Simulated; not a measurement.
The system is CSO.

```
CELL_PARAMETERS angstrom
3.29399 1.90179 2.02352
-3.29399 1.90179 2.02352
0.00000 -3.80357 2.02352
ATOMIC_POSITIONS crystal
S 0.54100 0.54100 0.54100
O 0.99149 0.99149 0.99149
C 0.79770 0.79770 0.79770
```

The cell comes from a database or a generator and needn't be the stable form of this composition.

```yaml
Program: an electronic-structure code
Task: relaxation of cell and atoms
Functional: PBEsol
Dispersion: D4
Potentials_or_basis: built-in PAW
Cutoff: "420 eV (not typed: the program's choice for these potentials)"
k_mesh: 7 × 7 × 7
Occupations: fermi-dirac, width 0.05 eV
Spin: no spin polarisation
```

At the start: volume 25.35 Å³/atom.

**Question.** How do energy, volume and symmetry change on relaxing?

**Answer.** It ends after 14 steps and the volume is 20.71 Å³/atom (-18.3 %); space group R3m (No. 160, to 0.05 Å).

Step by step:
```
step  energy change (eV)  largest force (eV/Å)  volume (Å³)
   1              0.0000                1.0539        76.06
   2             -0.0157                0.3021        73.35
   3             -0.0297                0.3194        68.86
   4             -0.0339                0.1720        67.31
   5             -0.0366                0.0328        66.17
   6             -0.0369                0.0290        66.04
   7             -0.0369                0.0004        66.07
   8             -0.0281                0.0030        66.07
   9             -0.0293                0.0060        65.68
  10             -0.0325                0.0035        64.57
  11             -0.0357                0.0027        63.10
  12             -0.0312                0.0029        63.10
  13             -0.0333                0.0009        62.14
  14             -0.0315                0.0010        62.14
```

Final structure:
```yaml
crystal:
  lattice:
    - [3.04160, 1.75607, 1.93904]
    - [-3.04160, 1.75607, 1.93904]
    - [0.00000, -3.51214, 1.93904]
  atoms:
    - { symbol: S, position: [0.53090, 0.53090, 0.53090] }
    - { symbol: O, position: [0.99990, 0.99990, 0.99990] }
    - { symbol: C, position: [0.79940, 0.79940, 0.79940] }
```

Caveat: the volume moved by over 15 %; the plane-wave basis is chosen anew once the cell has moved, so the energies of steps on either side of that aren't comparable; the pressure holds a Pulay correction of +0.3 GPa for the finite cutoff; the PAW data sets come from PBE, with cores solved anew for the run's functional, which leaves a small shift of forces and pressure.

Timing: the PBEsol+D4 cell relaxation behind this (3 atoms in its input) took 30 s of wall time on 2 threads of Arm Neoverse V2, with a peak memory of 0.39 GiB. The command was `dft run input.yaml --threads 2 --pin off --max-ram 5632MiB --backend cpu --events-out ev --progress --plain --runs-dir out`. The host was shared, so the time is rough. The program was a development build.
